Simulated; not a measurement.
# Structure search for SnBr2

Method: DFT PBE+D3(BJ), scalar-relativistic, plane waves, PAW. Settings: cutoff 420 eV, Γ-centred meshes spaced at most about 0.3 Å⁻¹ (2π included), Gaussian smearing. No spin polarisation.

Energies over the elements count from the elements' standard structures at the same level, with no fitted energy shifts. The references include grey tin and crystalline Br.

All energies are static (0 K, no zero-point motion). The comparison covers the computed candidates alone. Kohn–Sham gaps at this level usually fall short of measured ones.

Invented guesses and database cells were relaxed alike, and ends that match in structure were merged. ΔE counts from the first row. Coordination counts Br atoms around Sn (those within 1.25 times the shortest such distance or 1.15 times the sum of covalent radii; a plus sign parts nearer from farther groups). The ends were matched against large subsets of the Crystallography Open Database and the Materials Project, so a missing match doesn't prove that a structure is unreported.

```json
{"#": "1", "reached from": "a Materials Project cell", "type and space group": "Pnma (No. 62)", "atoms": "12", "Å³/atom": "30.8", "coordination": "Sn 5+1", "ΔE (meV/atom)": "0", "gap on mesh (eV)": "2.38", "in databases": "Materials Project"}
{"#": "2", "reached from": "a Materials Project cell", "type and space group": "cadmium iodide, P-3m1 (No. 164)", "atoms": "3", "Å³/atom": "34.1", "coordination": "Sn 6", "ΔE (meV/atom)": "25", "gap on mesh (eV)": "1.86", "in databases": "Materials Project"}
{"#": "3", "reached from": "a relaxed cell, shaken at random and relaxed again", "type and space group": "Pmc2_1 (No. 26)", "atoms": "6", "Å³/atom": "32.1", "coordination": "Sn 7", "ΔE (meV/atom)": "73", "gap on mesh (eV)": "1.72", "in databases": "no match"}
{"#": "4", "reached from": "sheets of the CuI2 type stacked, one a cell, changed on relaxing", "type and space group": "P4/mmm (No. 123)", "atoms": "3", "Å³/atom": "34.8", "coordination": "Sn 6", "ΔE (meV/atom)": "119", "gap on mesh (eV)": "0.10", "in databases": "no match"}
```

The lowest: Space group Pnma (No. 62), orthorhombic, a = 8.399 Å, b = 4.189 Å, c = 10.520 Å. Around Sn lie 3 Br at 2.83–2.91 Å, 2 Br at 3.10 Å, 1 Br at 3.42 Å and 2 Br at 3.63 Å; around Br on its first site lie 1 Sn at 2.83 Å, 2 Sn at 3.10 Å and 1 Sn at 3.42 Å; Br on its second site has 2 Sn at 2.91 Å, 3 Br at 3.61–3.73 Å and 2 Sn at 3.63 Å. Its energy over the elements is −0.798 eV/atom. A negative formation energy is needed for stability but isn't enough: competing phases decide. Materials Project cells can be hypothetical, and an observed structure of this formula, if there is one, may be missing.

```cif
data_structure
_symmetry_space_group_name_H-M 'P 1'
_symmetry_Int_Tables_number 1
_cell_length_a 8.3993
_cell_length_b 4.1893
_cell_length_c 10.5199
_cell_angle_alpha 90.000
_cell_angle_beta 90.000
_cell_angle_gamma 90.000
_cell_volume 370.17
loop_
_atom_site_label
_atom_site_type_symbol
_atom_site_fract_x
_atom_site_fract_y
_atom_site_fract_z
_atom_site_occupancy
Sn1 Sn 0.36654 0.25000 0.66510 1
Sn2 Sn 0.63346 0.75000 0.33490 1
Sn3 Sn 0.86654 0.25000 0.83490 1
Sn4 Sn 0.13346 0.75000 0.16510 1
Br1 Br 0.67130 0.25000 0.55010 1
Br2 Br 0.32870 0.75000 0.44990 1
Br3 Br 0.17130 0.25000 0.94990 1
Br4 Br 0.82870 0.75000 0.05010 1
Br5 Br 0.98569 0.25000 0.31582 1
Br6 Br 0.01431 0.75000 0.68418 1
Br7 Br 0.48569 0.25000 0.18418 1
Br8 Br 0.51431 0.75000 0.81582 1
```

The second: Space group P-3m1 (No. 164), trigonal, a = 4.313 Å, c = 6.342 Å. Sn is surrounded by 6 Br at 3.00 Å; around Br lie 3 Sn at 3.00 Å. Counting Br atoms around Sn, the first has Sn 5+1 and the second has Sn 6. Shaken at random and relaxed again, row 4 falls into row 3, 47 meV/atom lower, so it is a saddle point or a shallow minimum. Cells without such a test can be saddle points. Some structure types and database cells were kept out of the candidates from the start, so a known form may be missing.
